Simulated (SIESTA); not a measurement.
Crystal: TiPd.

```
CELL_PARAMETERS angstrom
3.18000 0.00000 0.00000
0.00000 3.18000 0.00000
0.00000 0.00000 3.18000
ATOMIC_POSITIONS crystal
Pd 0.00000 0.00000 0.00000
Ti 0.50000 0.50000 0.50000
```

| Item | Value |
| --- | --- |
| Program | SIESTA 5.4.2 |
| Task | relaxation of cell and atoms |
| Functional | PBEsol |
| Potentials or basis | PseudoDojo 0.4 standard (PBEsol files) |
| Basis | DZP (energy shift 0.003 Ry; two zetas on semicore shells) |
| Grid cutoff | 800 Ry |
| Energy shift | 0.003 Ry |
| k mesh | 6 × 6 × 6 |
| Occupations | fermi-dirac, width 0.05 eV |
| Spin | no spin polarisation |

At the start: pressure -7.1 GPa; volume 16.08 Å³/atom.

Problem. Where does the relaxation end?

Solution. Over 7 steps the energy falls by 17.3 meV/atom and the volume is 15.36 Å³/atom (-4.5 %); space group Pm-3m (No. 221, to 0.05 Å).

The path:
```
step  energy change (eV)  largest force (eV/Å)  pressure (GPa)  volume (Å³)
   1              0.0000                0.0000           -7.11        32.16
   2             -0.0050                0.0000           -6.66        32.04
   3             -0.0338                0.0000            1.33        30.48
   4             -0.0344                0.0000           -0.55        30.82
   5             -0.0346                0.0000            0.21        30.68
   6             -0.0346                0.0000           -0.07        30.73
   7             -0.0346                0.0000            0.03        30.71
```

Final structure:
```
Pd Ti
1.0
     3.13171    0.00000    0.00000
     0.00000    3.13171    0.00000
     0.00000    0.00000    3.13171
Pd Ti
1 1
Direct
  0.00000 0.00000 0.00000
  0.50000 0.50000 0.50000
```

Caveat: the basis of atomic orbitals isn't converged, which shifts pressures, moduli and gaps.

Time and hardware: the PBEsol cell relaxation behind this (2 atoms in its input) needed 5.4 min of wall time on one thread of Arm Neoverse V2. The command was `siesta < TiPd.fdf > TiPd.out 2>&1`. The host was shared with other jobs.
